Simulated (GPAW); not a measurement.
# Re (P6_3/mmc) in GPAW: notebook, part 2 of 2

GPAW 26.7.0.

## 3. Single point, PBE

File run.py:

```python
from ase.dft.bandgap import bandgap
from ase.io import write
from ase.spacegroup import crystal
from ase.units import GPa
from gpaw import GPAW, PW

# Re 2c
atoms = crystal(['Re'],
                basis=[[0.6666666667, 0.3333333333, 0.75]],
                spacegroup=194, setting=1,  # P6_3/mmc
                cellpar=[2.7608, 2.7608, 4.4582, 90.0, 90.0, 120.0],
                primitive_cell=True)

calc = GPAW(mode=PW(500),
            xc='PBE',
            kpts={'size': (8, 8, 4), 'gamma': True},
            occupations={'name': 'fermi-dirac', 'width': 0.05},
            nbands=26,
            convergence={'density': 1e-05, 'energy': 1e-05},
            maxiter=60,
            txt='gpaw.txt')
atoms.calc = calc
energy = atoms.get_potential_energy()
forces = atoms.get_forces()
stress = atoms.get_stress()
calc.write('gs.gpw')
write('result.traj', atoms)
print(f'Energy: {energy:.6f} eV')
print('Forces (eV/A):')
print(forces.round(4))
print('Stress (GPa):', (stress / GPa).round(3))
print('Fermi level:', round(calc.get_fermi_level(), 4), 'eV')
print(f'Gap: {bandgap(calc)[0]:.4f} eV, direct: {bandgap(calc, direct=True)[0]:.4f} eV')
```

Potentials or basis: GPAW PAW data sets (gpaw-data 1.2.1), pw.

Started as:

```console
$ OMP_NUM_THREADS=1 python run.py
```

gpaw.txt:

```text
__  _  _
 | _ |_)|_||  |
 |__||  | ||/\| - 26.7.0

Input parameters:
  mode=PW(ecut=500.0),
  convergence={'density': 1e-05, 'energy': 1e-05},
  kpts=MonkhorstPack(size=(8, 8, 4), gamma=True),
  maxiter=60,
  nbands=26,
  occupations=Occupations(name='fermi-dirac', width=0.05),
  xc=XC(name='PBE')

Diagonalizing LCAO Hamiltonian
Converting LCAO to pw mode

          Re

        Re

Atoms  # Å, Bohr magnetons
|   | symbol |         x |        y |        z |    initial magnetic moments |
|---|--------|-----------|----------|----------|-----------------------------|
| 0 |     Re |  1.380400 | 0.796974 | 3.343650 | ( 0.0000,  0.0000,  0.0000) |
| 1 |     Re | -0.000000 | 1.593949 | 1.114550 | ( 0.0000,  0.0000,  0.0000) |

Unit cell  # Å
| periodic |         x |        y |        z |  lengths |     angles |
|----------|-----------|----------|----------|----------|------------|
|      yes |  2.760800 | 0.000000 | 0.000000 | 2.760800 |  90.000000 |
|      yes | -1.380400 | 2.390923 | 0.000000 | 2.760800 |  90.000000 |
|      yes |  0.000000 | 0.000000 | 4.458200 | 4.458200 | 120.000000 |

Number of symmetries: 12
Symmetry operations  # r_c * U_cc + t_c -> r_c
|    | kind |            matrix            |
|----|------|------------------------------|
|  0 |  σ   |  1, 1, 0,  0,-1, 0,  0, 0, 1 |
|  1 |  S6  |  1, 1, 0, -1, 0, 0,  0, 0,-1 |
|  2 |  E   |  1, 0, 0,  0, 1, 0,  0, 0, 1 |
|  3 |  C2  |  1, 0, 0, -1,-1, 0,  0, 0,-1 |
|  4 |  C2  |  0, 1, 0,  1, 0, 0,  0, 0,-1 |
|  5 |  C3  |  0, 1, 0, -1,-1, 0,  0, 0, 1 |
|  6 |  S6  |  0,-1, 0,  1, 1, 0,  0, 0,-1 |
|  7 |  σ   |  0,-1, 0, -1, 0, 0,  0, 0, 1 |
|  8 |  σ   | -1, 0, 0,  1, 1, 0,  0, 0, 1 |
|  9 |  i   | -1, 0, 0,  0,-1, 0,  0, 0,-1 |
| 10 |  C3  | -1,-1, 0,  1, 0, 0,  0, 0, 1 |
| 11 |  C2  | -1,-1, 0,  0, 1, 0,  0, 0,-1 |

BZ-sampling:
  Number of BZ points: 256
  Number of IBZ points: 35

  Monkhorst-Pack size: [8, 8, 4]
  Monkhorst-Pack shift: [0.0625, 0.0625, 0.125]

K-points  # in reciprocal-cell coordinates
|     |                                coordinates |     weight |
|-----|--------------------------------------------|------------|
|   0 | (  0.00000000,   0.00000000,   0.00000000) | 0.00390625 |
|   1 | (  0.00000000,   0.00000000,   0.25000000) | 0.00781250 |
|   2 | (  0.00000000,   0.00000000,   0.50000000) | 0.00390625 |
|   3 | (  0.12500000,   0.00000000,  -0.25000000) | 0.02343750 |
|   4 | (  0.12500000,   0.00000000,   0.00000000) | 0.02343750 |
|   5 | (  0.12500000,   0.00000000,   0.25000000) | 0.02343750 |
|   6 | (  0.12500000,   0.00000000,   0.50000000) | 0.02343750 |
|   7 | (  0.25000000,  -0.12500000,   0.00000000) | 0.02343750 |
|   8 | (  0.25000000,  -0.12500000,   0.25000000) | 0.04687500 |
|   9 | (  0.25000000,  -0.12500000,   0.50000000) | 0.02343750 |
| ... |                                            |            |
|  34 | (  0.50000000,   0.50000000,   0.50000000) | 0.01171875 |

Plane wave coefficients: 772
Cutoff: 500.0 eV

Spin-components: 1 (collinear spins)
Bands:           26
Projectors:      12
Spin-degeneracy: 2
Datatype:        complex128

Parallelization:
  kpt:    1
  domain: 1
  band:   1

Density:
  Valence electrons: 26.0
  Components: 1
  Grid points: [15 15 24]
  Charge: 0.0  # |e|

Potential:
  Grid points: [15 15 24]

species:
  Re:
    name:    Rhenium
    Z:       75.0
    valence: 13
    core:    62
    charge:  0.0  # [|e|]
    compensation charges:
      type: gauss
      rc: 0.42  # [Å]
      lmax: 2
    cutoffs:
      filter: 2.40  # [Å]
      core: 2.76  # [Å]
    projectors
    | kind |    occ | energy [eV] | rcut [Å] |
    |------|--------|-------------|----------|
    |   6s |  2.000 |      -5.924 |    1.376 |
    |   5p |  6.000 |     -47.045 |    1.376 |
    |   6p |  0.000 |      -1.325 |    1.376 |
    |   5d |  5.000 |      -5.383 |    1.307 |
    |    s |        |      21.287 |    1.376 |
    |    d |        |      21.828 |    1.307 |

    Using partial waves for Re as LCAO basis

Reference energy: -907375.111031  # eV

eigensolver:
  PPCG
  Converge bands: occupied
  niter=2

density mixing:
  MSR1-Mixer
  Pratt-step length: 0.05
  Maximum mixing coefficient: 0.75
  Old densities: 10
  SVD Regularization: 0.005
  Good broyden scale: 1.0
  Trust region scale: 1.0
  Backstep threshold: 4.0
  History deletion threshold: 6.0
  Fourier metric: weight=20.0, sigma=0.015

occupation numbers:
  Fermi-Dirac:
    width: 0.0500  # eV

poisson solver:
  ecut: 4000.0  # eV

xc functional:
  name: PBE with 2 nearest neighbor stencil

convergence criteria:
- Maximum integral of absolute [dens]ity change: 1e-05 electrons / valence electron
- Maximum [total energy] change in last 3 cyles: 1e-05 eV / valence electron
- Maximum integral of absolute [eigenst]ate change: 4e-08 eV^2 / valence electron
maximum number of iterations: 60

SCF iterations
|iter     | |      energy | eigst |  dens |
|---------|-|-------------|-------|-------|
|iter:   1| |  -23.715360 | +0.22 |       |
|iter:   2| |  -23.636812 | -2.54 | -1.21 |
|iter:   3| |  -23.259856 | -1.87 | -1.24 |
|iter:   4| |  -23.271733 | -2.88 | -1.99 |
|iter:   5| |  -23.279505 | -2.84 | -2.32 |
|iter:   6| |  -23.279555 | -4.75 | -3.54 |
|iter:   7| |  -23.279559c| -5.74 | -3.79 |
|iter:   8| |  -23.279561c| -6.64 | -4.11 |
|iter:   9| |  -23.279562c| -7.36 | -4.82 |
|iter:  10| |  -23.279562c| -7.92c| -5.52c|

Converged in 10 steps
Energy contributions relative to reference atoms: (reference = -907375.111031)

Energy contributions:
  Kinetic:           9.498427
  Coulomb:         -12.547103
  Zero:              0.126626
  External:          0.000000
  Xc:              -20.347798
  Entropy:          -0.019427
  Spinorbit:         0.000000
  ----------------------------
  Free energy:     -23.289275
  Extrapolated:    -23.279562

dipole moment: (-0.000000, -0.000000, -0.000001)  # |e|*Ang

Fermi level: 14.296
Eigenvalues  # (at kpt = [0.000, 0.000, 0.000])
| band index |      eig [eV] | occ [0-2] |
|------------|---------------|-----------|
|          0 |       -28.032 |     2.000 |
|        ... |               |           |
|          5 |       -26.794 |     2.000 |
|          6 |         4.540 |     2.000 |
|          7 |         7.776 |     2.000 |
|          8 |        12.780 |     2.000 |
|          9 |        12.780 |     2.000 |
|         10 |        12.787 |     2.000 |
[... 8 lines left out ...]
|         19 |        28.029 |     0.000 |
|         20 |        30.154 |     0.000 |
|        ... |               |           |
|         25 |        36.808 |     0.000 |

No gap
No difference between direct/indirect transitions

Forces  # eV/Ang
|        x |        y |        z |
|----------|----------|----------|
| -0.00000 |  0.00000 |  0.00001 |  # Re   0
|  0.00000 | -0.00000 | -0.00001 |  # Re   1

Stress tensor  # eV/Ang^3
|         x |         y |         z |
|-----------|-----------|-----------|
| -0.028893 |  0.000000 |  0.000000 |
|  0.000000 | -0.028893 | -0.000000 |
|  0.000000 | -0.000000 | -0.047902 |

# Writing to gs.gpw (mode='')
```

Wall time 12 s (1 thread of Arm Neoverse V2, shared host); peak memory 0.14 GiB.

What came out:

| Item | Value |
| --- | --- |
| Free energy | -23.2893 eV |
| Pressure | 5.6 GPa |
| Band gap on the k mesh | none (metal or under the smearing width) |

Caveat: the cutoff is short for stress and forces, so pressures can be off by a GPa or more.

## 4. Relaxation of cell and atoms, SCAN+D3(BJ)

File run.py:

```python
from ase.calculators.mixing import SumCalculator
from ase.filters import FrechetCellFilter
from ase.io import read, write
from ase.optimize import FIRE
from dftd3.ase import DFTD3
from gpaw import GPAW, PW

atoms = read('Re.xyz')

calc = GPAW(mode=PW(600),
            xc='MGGA_X_SCAN+MGGA_C_SCAN',
            kpts={'size': (8, 8, 4), 'gamma': True},
            occupations={'name': 'fermi-dirac', 'width': 0.05},
            nbands=26,
            convergence={'density': 1e-05, 'energy': 1e-05},
            maxiter=150,
            txt='gpaw.txt')
atoms.calc = SumCalculator([calc, DFTD3(method='scan', damping='d3bj')])
opt = FIRE(FrechetCellFilter(atoms), trajectory='relax.traj', logfile='-')
done = opt.run(fmax=0.05, steps=60)
calc.write('gs.gpw')
write('result.traj', atoms)
print('Converged:', done)
print('Cell:', atoms.cell.cellpar().round(4))
print('Volume:', round(atoms.get_volume(), 4))
print(atoms.get_scaled_positions().round(5))
```

File Re.xyz:

```xyz
2
Lattice="2.7608000000 0.0000000000 0.0000000000 -1.3804000000 2.3909229348 0.0000000000 0.0000000000 0.0000000000 4.4582000000" Properties=species:S:1:pos:R:3 pbc="T T T"
Re     1.3804000001      0.7969743115      3.3436500000
Re    -0.0000000001      1.5939486233      1.1145500000
```

Potentials or basis: GPAW PAW data sets (gpaw-data 1.2.1), pw.

Started as:

```console
$ OMP_NUM_THREADS=1 python run.py
```

gpaw.txt:

```text
__  _  _
 | _ |_)|_||  |
 |__||  | ||/\| - 26.7.0

Input parameters:
  mode=PW(ecut=600.0),
  convergence={'density': 1e-05, 'energy': 1e-05},
  kpts=MonkhorstPack(size=(8, 8, 4), gamma=True),
  maxiter=150,
  nbands=26,
  occupations=Occupations(name='fermi-dirac', width=0.05),
  xc=XC(name='MGGA_X_SCAN+MGGA_C_SCAN')

Diagonalizing LCAO Hamiltonian
Converting LCAO to pw mode

          Re

        Re

Atoms  # Å, Bohr magnetons
|   | symbol |         x |        y |        z |    initial magnetic moments |
|---|--------|-----------|----------|----------|-----------------------------|
| 0 |     Re |  1.380400 | 0.796974 | 3.343650 | ( 0.0000,  0.0000,  0.0000) |
| 1 |     Re | -0.000000 | 1.593949 | 1.114550 | ( 0.0000,  0.0000,  0.0000) |

Unit cell  # Å
| periodic |         x |        y |        z |  lengths |     angles |
|----------|-----------|----------|----------|----------|------------|
|      yes |  2.760800 | 0.000000 | 0.000000 | 2.760800 |  90.000000 |
|      yes | -1.380400 | 2.390923 | 0.000000 | 2.760800 |  90.000000 |
|      yes |  0.000000 | 0.000000 | 4.458200 | 4.458200 | 120.000000 |

Number of symmetries: 12
Symmetry operations  # r_c * U_cc + t_c -> r_c
|    | kind |            matrix            |
|----|------|------------------------------|
|  0 |  σ   |  1, 1, 0,  0,-1, 0,  0, 0, 1 |
|  1 |  S6  |  1, 1, 0, -1, 0, 0,  0, 0,-1 |
|  2 |  E   |  1, 0, 0,  0, 1, 0,  0, 0, 1 |
|  3 |  C2  |  1, 0, 0, -1,-1, 0,  0, 0,-1 |
|  4 |  C2  |  0, 1, 0,  1, 0, 0,  0, 0,-1 |
|  5 |  C3  |  0, 1, 0, -1,-1, 0,  0, 0, 1 |
|  6 |  S6  |  0,-1, 0,  1, 1, 0,  0, 0,-1 |
|  7 |  σ   |  0,-1, 0, -1, 0, 0,  0, 0, 1 |
|  8 |  σ   | -1, 0, 0,  1, 1, 0,  0, 0, 1 |
[... 111 lines left out ...]
SCF iterations
|iter     | |      energy | eigst |  dens |
|---------|-|-------------|-------|-------|
|iter:   1| |  -96.713828 | +0.32 |       |
|iter:   2| |  -95.260646 | -1.53 | -1.18 |
|iter:   3| |  -94.842998 | -1.87 | -1.23 |
|iter:   4| |  -94.818718 | -1.79 | -1.68 |
|iter:   5| |  -94.839064 | -2.57 | -2.17 |
|iter:   6| |  -94.838013 | -3.11 | -2.55 |
|iter:   7| |  -94.838330 | -4.32 | -3.19 |
|iter:   8| |  -94.838271 | -4.75 | -3.36 |
|iter:   9| |  -94.838295c| -5.75 | -4.29 |
|iter:  10| |  -94.838296c| -6.59 | -4.57 |
|iter:  11| |  -94.838304c| -7.26 | -5.09c|
|iter:  12| |  -94.838305c| -8.11c| -5.49c|

[... 263 lines left out ...]
No gap
No difference between direct/indirect transitions

Stress tensor  # eV/Ang^3
|        x |         y |         z |
|----------|-----------|-----------|
| 0.028865 |  0.000000 |  0.000000 |
| 0.000000 |  0.028865 | -0.000000 |
| 0.000000 | -0.000000 |  0.007343 |

Forces  # eV/Ang
|       x |       y |        z |
|---------|---------|----------|
| 0.00000 | 0.00000 |  0.00014 |  # Re   0
| 0.00000 | 0.00000 | -0.00014 |  # Re   1

Interpolating wave functions to new cell

          Re

        Re

Atoms  # Å, Bohr magnetons
|   | symbol |         x |        y |        z |    initial magnetic moments |
|---|--------|-----------|----------|----------|-----------------------------|
| 0 |     Re |  1.360714 | 0.785609 | 3.314718 | ( 0.0000,  0.0000,  0.0000) |
| 1 |     Re | -0.000000 | 1.571218 | 1.104907 | ( 0.0000,  0.0000,  0.0000) |

Unit cell  # Å
| periodic |         x |         y |         z |  lengths |     angles |
|----------|-----------|-----------|-----------|----------|------------|
|      yes |  2.721429 | -0.000000 | -0.000000 | 2.721429 |  90.000000 |
|      yes | -1.360714 |  2.356827 |  0.000000 | 2.721429 |  90.000000 |
|      yes | -0.000000 |  0.000000 |  4.419626 | 4.419626 | 120.000000 |

Number of symmetries: 12
Symmetry operations  # r_c * U_cc + t_c -> r_c
|    | kind |            matrix            |
|----|------|------------------------------|
|  0 |  σ   |  1, 1, 0,  0,-1, 0,  0, 0, 1 |
|  1 |  S6  |  1, 1, 0, -1, 0, 0,  0, 0,-1 |
|  2 |  E   |  1, 0, 0,  0, 1, 0,  0, 0, 1 |
|  3 |  C2  |  1, 0, 0, -1,-1, 0,  0, 0,-1 |
|  4 |  C2  |  0, 1, 0,  1, 0, 0,  0, 0,-1 |
|  5 |  C3  |  0, 1, 0, -1,-1, 0,  0, 0, 1 |
|  6 |  S6  |  0,-1, 0,  1, 1, 0,  0, 0,-1 |
|  7 |  σ   |  0,-1, 0, -1, 0, 0,  0, 0, 1 |
|  8 |  σ   | -1, 0, 0,  1, 1, 0,  0, 0, 1 |
[... 194 lines left out ...]
Atoms  # Å, Bohr magnetons
|   | symbol |         x |        y |        z |    initial magnetic moments |
|---|--------|-----------|----------|----------|-----------------------------|
| 0 |     Re |  1.361159 | 0.785866 | 3.316322 | ( 0.0000,  0.0000,  0.0000) |
| 1 |     Re | -0.000000 | 1.571731 | 1.105442 | ( 0.0000,  0.0000,  0.0000) |

Unit cell  # Å
| periodic |         x |         y |         z |  lengths |     angles |
|----------|-----------|-----------|-----------|----------|------------|
|      yes |  2.722318 | -0.000000 | -0.000000 | 2.722318 |  90.000000 |
|      yes | -1.361159 |  2.357597 |  0.000000 | 2.722318 |  90.000000 |
|      yes | -0.000000 |  0.000000 |  4.421764 | 4.421764 | 120.000000 |

Number of symmetries: 12
Symmetry operations  # r_c * U_cc + t_c -> r_c
|    | kind |            matrix            |
|----|------|------------------------------|
|  0 |  σ   |  1, 1, 0,  0,-1, 0,  0, 0, 1 |
|  1 |  S6  |  1, 1, 0, -1, 0, 0,  0, 0,-1 |
|  2 |  E   |  1, 0, 0,  0, 1, 0,  0, 0, 1 |
|  3 |  C2  |  1, 0, 0, -1,-1, 0,  0, 0,-1 |
|  4 |  C2  |  0, 1, 0,  1, 0, 0,  0, 0,-1 |
|  5 |  C3  |  0, 1, 0, -1,-1, 0,  0, 0, 1 |
|  6 |  S6  |  0,-1, 0,  1, 1, 0,  0, 0,-1 |
|  7 |  σ   |  0,-1, 0, -1, 0, 0,  0, 0, 1 |
|  8 |  σ   | -1, 0, 0,  1, 1, 0,  0, 0, 1 |
[... 837 lines left out ...]
Forces  # eV/Ang
|        x |        y |        z |
|----------|----------|----------|
| -0.00000 |  0.00000 |  0.00005 |  # Re   0
|  0.00000 | -0.00000 | -0.00005 |  # Re   1

# Writing to gs.gpw (mode='')
```

stdout:

```text
Step          Energy          fmax
FIRE:    0      -95.181892        1.137234
FIRE:    1      -95.205431        0.593338
FIRE:    2      -95.210816        0.386918
FIRE:    3      -95.211556        0.342421
FIRE:    4      -95.212735        0.258580
FIRE:    5      -95.213713        0.146588
FIRE:    6      -95.214145        0.046855
Converged: True
Cell: [  2.7284   2.7284   4.4377  90.      90.     120.    ]
Volume: 28.6091
[[0.66667 0.33333 0.75   ]
 [0.33333 0.66667 0.25   ]]
```

It took 5.2 min on 1 thread of Arm Neoverse V2, shared host; peak memory 0.88 GiB.

What came out:

```
Free energy                            : -95.2210 eV
Relaxed volume                         : 14.30 Å³/atom
Relaxed cell                           : a = 2.728 Å, b = 2.728 Å, c = 4.438 Å, α = 90.00°, β = 90.00°, γ = 120.00°
Space group after relaxing (to 0.05 Å) : P6_3/mmc (No. 194)
Energy gained by relaxing              : 16.1 meV/atom
Ionic steps                            : 7
Pressure after relaxing                : -0.3 GPa
Band gap on the k mesh                 : none (metal or under the smearing width)
Dispersion energy per atom             : -0.177 eV
```

Step by step:
```csv
step,energy change (eV),largest force (eV/Å),pressure (GPa),volume (Å³)
1,0.0000,0.0001,-10.93,29.43
2,-0.0235,0.0001,-5.41,28.99
3,-0.0289,0.0000,3.43,28.35
4,-0.0297,0.0000,2.97,28.38
5,-0.0308,0.0000,2.10,28.44
6,-0.0318,0.0001,0.97,28.52
7,-0.0323,0.0000,-0.28,28.61
```

Final structure:
```cif
data_structure
_symmetry_space_group_name_H-M 'P 1'
_symmetry_Int_Tables_number 1
_cell_length_a 2.7284
_cell_length_b 2.7284
_cell_length_c 4.4377
_cell_angle_alpha 90.000
_cell_angle_beta 90.000
_cell_angle_gamma 120.000
_cell_volume 28.61
loop_
_atom_site_label
_atom_site_type_symbol
_atom_site_fract_x
_atom_site_fract_y
_atom_site_fract_z
_atom_site_occupancy
Re1 Re 0.66667 0.33333 0.75000 1
Re2 Re 0.33333 0.66667 0.25000 1
```

Caveat: the real-space grid changes only in steps as the cell moves; the PAW data sets were made with another functional, which shifts forces and pressure a little; pairwise dispersion overbinds metals, which lowers pressure and volume.

## 5. Summary

| task | level | potentials or basis | cell | cutoff (eV) | maxiter | optimizer | fmax | max steps | other keys | gap on the mesh (eV) | pressure (GPa) | relaxed volume (Å³/atom) |
| --- | --- | --- | --- | --- | --- | --- | --- | --- | --- | --- | --- | --- |
| relaxation of cell and atoms | revPBE | the program's PAW data sets (release 1.2.1) made for this functional, pw | relaxed | 600 | 150 | LBFGS | 0.05 eV/Å | 100 | - | none | -0.2 | 15.09 |
| single point | PBE | GPAW PAW data sets (gpaw-data 1.2.1), pw | as given | 500 | 60 | - | - | - | several, not listed | none | 5.6 | - |
| relaxation of cell and atoms | SCAN+D3(BJ) | GPAW PAW data sets (gpaw-data 1.2.1), pw | relaxed | 600 | 150 | FIRE | 0.05 eV/Å | 60 | - | none | -0.3 | 14.30 |

Alike in all rows: no spin polarisation; k mesh 8 × 8 × 4; smearing fermi-dirac 0.05 eV.

Caveats: the real-space grid changes only in steps as the cell moves (some runs); the cutoff is short for stress and forces, so pressures can be off by a GPa or more (some runs); the PAW data sets were made with another functional, which shifts forces and pressure a little (some runs); pairwise dispersion overbinds metals, which lowers pressure and volume (some runs).

Total energies depend on the potentials used, so only differences within one code and one set of settings carry meaning.
